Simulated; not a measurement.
Magnetic orders of KMnF$_{3}$

These are results of DFT PBE+U, scalar-relativistic, plane waves, PAW, not measurements.

```
CELL_PARAMETERS angstrom
4.18690 0.00000 0.00000
0.00000 4.18690 0.00000
0.00000 0.00000 4.18690
ATOMIC_POSITIONS crystal
K 0.50000 0.50000 0.50000
Mn 0.00000 0.00000 0.00000
F 0.50000 0.00000 0.00000
F 0.00000 0.50000 0.00000
F 0.00000 0.00000 0.50000
```

| Property | Result |
| --- | --- |
| plane-wave cutoff | 420 eV |
| Γ-centred k-mesh | 8×8×8 |
| occupation rule | Gaussian smearing, 0.05 eV |
| U_eff on Löwdin-orthogonalised atomic d orbitals | Mn 1 eV |
| list of starting moments (μB, in atom order) | 0 4 0 0 0 |
| check for lower electronic states after the SCF | on |

All runs keep this geometry, which isn't relaxed for the lowest state (largest force there 0.000 eV/Å, pressure 2.9 GPa) and needn't be a stable compound; relaxing each order can shift differences of a few meV. A propagation vector, in units of the reciprocal vectors, doubles the cell, which takes an equally dense mesh. Site moments are spin moments in atom-centred spheres that scale with the neighbour distance. The states are those that the runs reached from these starts; a lower one can exist.

Question: Starts tried: ferromagnetic; antiferromagnetic, doubled cell, propagation vector (1/2, 1/2, 1/2). Which state comes out lowest, and what are the moments?

Answer: The lowest state is antiferromagnetic, reached from the start “antiferromagnetic, doubled cell, propagation vector (1/2, 1/2, 1/2)”, with site moments (μB) Mn +4.13, Mn -4.13.

| start | ends | energy above lowest (meV/atom) | site moments (μB) | gap on mesh (eV) | P (GPa) |
| --- | --- | --- | --- | --- | --- |
| ferromagnetic | ferromagnetic | 13.2 | Mn +4.18, F +0.07 (×3) | 1.63 | 3.5 |
| antiferromagnetic, doubled cell, propagation vector (1/2, 1/2, 1/2) | antiferromagnetic | 0.00 | Mn +4.13, Mn -4.13 | 2.91 | 2.9 |

Symmetry holds off the tilts and polar distortions that many cubic perovskites undergo.

Cost: 2 runs of about 0.62 core-minutes in all, on Arm Neoverse V2 (shared hosts).